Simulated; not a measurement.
Runs of the program on AlN. Symmetry: P6_3/mmc, No. 194, hexagonal system. Conventional cell: a = 3.312 Å, b = 3.312 Å, c = 4.188 Å, α = 90.00°, β = 90.00°, γ = 120.00°. Al (site symmetry -6m2) is surrounded by 5 N at 1.91 to 2.09 Å. Around N (site symmetry -6m2) lie 5 Al at 1.91 to 2.09 Å. Measurements of this composition are mostly on another form, of space group No. 186.

```tsv
level	cutoff (eV)	gap on the mesh (eV)	pressure (GPa)
PBEsol	338	3.18	-3.5
r2SCAN	338	(a)	-4.9
PBE	338	3.27	(c)
LDA	339	3.28	(b)
```

Alike in all rows: task band structure; potentials or basis all-electron LAPW, scalar-relativistic; no spin polarisation; cell as given; k mesh 9 × 9 × 7; smearing fermi-dirac 0.05 eV; basis error allowed 0.002 eV/atom.

**Question.** Fill in the values left out.

**Answer.** (a) 3.85; (b) -8.6; (c) 0.3.

Timing: 3 timed runs behind this (inputs of 4 atoms) took 6.6 to 7.8 s of wall time each, on 2 threads of Intel Xeon Platinum 8488C (Sapphire Rapids). The hosts were shared with other jobs. The program was a development build.
